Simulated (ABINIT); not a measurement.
# SnS: equation of state with PBE

SnS:

```
Sn S
1.0
     0.00000    2.90000    2.90000
     2.90000    0.00000    2.90000
     2.90000    2.90000    0.00000
Sn S
1 1
Cartesian
  2.9000 2.9000 2.9000
  0.0000 0.0000 0.0000
```

Measurements of this composition are mostly on another form, of space group No. 62.

```
Program                                         : ABINIT 10.8.3 (patched build)
Task                                            : equation of state
Functional                                      : PBE
Potentials or basis                             : JTH PAW PBE v2.0
Cutoff                                          : 599 eV
k mesh                                          : 8 × 8 × 8
Occupations                                     : fermi-dirac, width 0.05 eV
Spin                                            : no spin polarisation
Fine-grid cutoff                                : 1197.3 eV
Exchange and correlation inside the PAW spheres : full angular mesh (pawxcdev 0, this build's default; the released program takes 1)
```

- Equilibrium volume: 24.97 Å³/atom
- Bulk modulus: 54 GPa
- Pressure derivative of the bulk modulus: 3.8

Energy against volume, from the lowest point:
```tsv
volume (Å³/atom)	energy (meV/atom)
22.926	32.51
23.413	18.20
23.901	8.28
24.389	2.33
24.877	0.00
25.365	0.96
25.852	4.93
```

Run time: 2.4 min on 1 thread of Arm Neoverse V1, on a shared host, peak memory 0.15 GiB.

Caveat: pressures at fixed basis lie under the slope of the energies. Zero-point motion and thermal expansion aren't in these numbers.
